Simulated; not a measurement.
**Elastic constants of ZnPt3 at 15 GPa (stress–strain coefficients): input and output**

Computed with DFT PBEsol, scalar-relativistic, plane waves, PAW.

Launched with:
```bash
dft run input.yaml --threads 1 --pin off --max-ram 3072MiB --backend cpu --events-out ev --progress --plain --runs-dir out
```

Input (bare energies are in eV):
```yaml
crystal:
  lattice:
    - [3.808640774, 0.0, 0.0]
    - [0.0, 3.808640774, 0.0]
    - [0.0, 0.0, 3.808640774]
  atoms:
    - { symbol: Zn, position: [0.0, 0.0, 0.0] }
    - { symbol: Pt, position: [0.0, 0.5, 0.5] }
    - { symbol: Pt, position: [0.5, 0.0, 0.5] }
    - { symbol: Pt, position: [0.5, 0.5, 0.0] }
basis:
  ecutwfc: 420
kpoints:
  mp_grid: { grid: [12, 12, 12] }
hamiltonian:
  xc: pbesol
scf:
  occupations: { method: fermi_dirac, width: 0.15 }
output:
  forces: true
  stress: true
  eigenvalues: true
elastic:
  mode: relaxed_ion
  amplitude: 0.005
  stencil: two_point
```

From the output:
```
--- Elastic constants: 2 strain directions × 2 members + reference (group order 48) ---
  dense FFT box of the reference and of every strained cell: 27×27×27
  strains applied: 11, 23; error gains: componentwise 1.00 (the most a stress slope's error grows in a printed constant), spectral 1.73 (1 for all six strains in a standard setting)
  C = ∂σ_k/∂η_j (tension-positive GPa; Voigt order 11 22 33 23 13 12):
       405.224    277.109    277.109     -0.000     -0.000     -0.000
       277.109    405.224    277.109     -0.000     -0.000     -0.000
       277.109    277.109    405.224     -0.000     -0.000     -0.000
         0.000     -0.000     -0.000    144.288      0.000      0.000
         0.000      0.000     -0.000     -0.000    144.288     -0.000
        -0.000     -0.000      0.000      0.000      0.000    144.288
  reference stress σ⁰ (GPa):    -15.010    -15.010    -15.010     -0.000     -0.000     -0.000
  C* (energy form; C + prestress term) asymmetry max|C*_kj − C*_jk| = 1.137e-13 GPa — a small one proves nothing (zero by symmetry where the batch's group is 432, −43m or m−3m); a large one is finite-difference/SCF noise where every solve ...
  moduli (Voigt/Reuss/Hill, GPa): K = 319.81/319.81/319.81   G = 112.20/96.13/104.16   E = 281.88   ν = 0.353
  mechanically stable: yes (min eigenvalue of sym C = 128.11 GPa)
  strain η (Voigt 11):  stress-route row diagonal C_11 = 405.22 GPa, energy-path curvature d²(F+E_count+ΔE)/dδ²/Ω₀ = 405.12 GPa
         δ    σ_11 (GPa) F (eV) n_scf n_hpsi n_pw
    -5.000e-3     -17.0654      -40433.6104576      10  152030   1100   relax 0 steps, max|allowed force component| 5.05e-29 eV/Å
     5.000e-3     -13.0132      -40433.6622619       8  124541   1108   relax 0 steps, max|allowed force component| 6.27e-29 eV/Å
  strain η (Voigt 23):  stress-route row diagonal C_44 = 144.29 GPa, energy-path curvature d²(F+E_count+ΔE)/dδ²/Ω₀ = 151.77 GPa
         δ    σ_23 (GPa) F (eV) n_scf n_hpsi n_pw
    -5.000e-3      -0.7214      -40433.6374520       9  218980   1108   relax 0 steps, max|allowed force component| 9.47e-30 eV/Å
     5.000e-3       0.7214      -40433.6374520       8  191632   1108   relax 0 steps, max|allowed force component| 2.51e-29 eV/Å
```

Time: 2.7 min on 1 thread of Arm Neoverse V1, on a shared host, peak memory 0.76 GiB.

In a metal, frequencies and elastic constants depend on the k mesh and the smearing, soft modes and shear constants most. Spin–orbit coupling is left out, which can shift energies with elements as heavy as these. Other phases may be more stable at this pressure.